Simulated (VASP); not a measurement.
# TePt in VASP: convergence with empty bands

Input of the first run (empty bands 1); the others differ in this setting and in those tied to it:

The input INCAR:

```
PREC     = Accurate       # precision mode
ENCUT    = 500            # plane-wave cutoff, eV
EDIFF    = 1E-7           # SCF threshold, eV
ISMEAR   = 0              # smearing method
SIGMA    = 0.02           # smearing width, eV
LREAL    = F              # projectors in reciprocal space
LASPH    = T              # aspherical terms in the spheres
NELM     = 100            # most SCF steps
ALGO     = Normal         # electronic algorithm
ISIF     = 2              # what is computed and relaxed
LWAVE    = F              # write WAVECAR
LCHARG   = F              # write CHGCAR
NBANDS   = 17             # bands
```

File KPOINTS:

```
regular mesh
0
Gamma
  6 6 6
```

Contents of POSCAR:

```
TePt
1.0
    1.9815661262      1.1440577364      6.6610334788
   -1.9815661262      1.1440577364      6.6610334788
    0.0000000000     -2.2881154728      6.6610334788
Pt Te
2 2
Direct
    0.1288890000      0.1266050000      0.1323430000
    0.8654360000      0.8740110000      0.8714250000
    0.4092060000      0.3985150000      0.3999340000
    0.5987110000      0.5961890000      0.5990870000
```

Potentials or basis: VASP PAW LDA potentials, release 64 (Pt, Te).

Command:

```sh
$ cat potpaw_LDA.64/Pt/POTCAR potpaw_LDA.64/Te/POTCAR > POTCAR
$ mpirun -np 1 vasp_std > vasp.out
```

The cell isn't the ideal one: atoms moved at random, drawn with an rms of 0.02 Å.

Hardware: 1 thread of Intel(R) Xeon(R) Platinum 8559C (Emerald Rapids) (shared host).

| empty bands | energy less the tightest run, at zero smearing (meV/atom) | SCF cycles | CPU time (s) | peak memory (GiB) |
| --- | --- | --- | --- | --- |
| 1 | 0.00 | 15 | 540 | 0.41 |
| 2 | 0.00 | 15 | 440 | 0.41 |
| 3 | 0.00 | 15 | 390 | 0.42 |
| 4 | 0.00 | 15 | 440 | 0.42 |
| 6 | 0.00 | 15 | 450 | 0.43 |
| 10 | 0.00 | 15 | 490 | 0.45 |
| 16 | 0.00 | 14 | 630 | 0.47 |

Against the tightest run, the energy stays within 1 meV/atom from 1 on. The tightest run that finished is the yardstick and may itself not be fully converged.

The run has no spin-orbit coupling, so splittings on Pt, Te are missing.
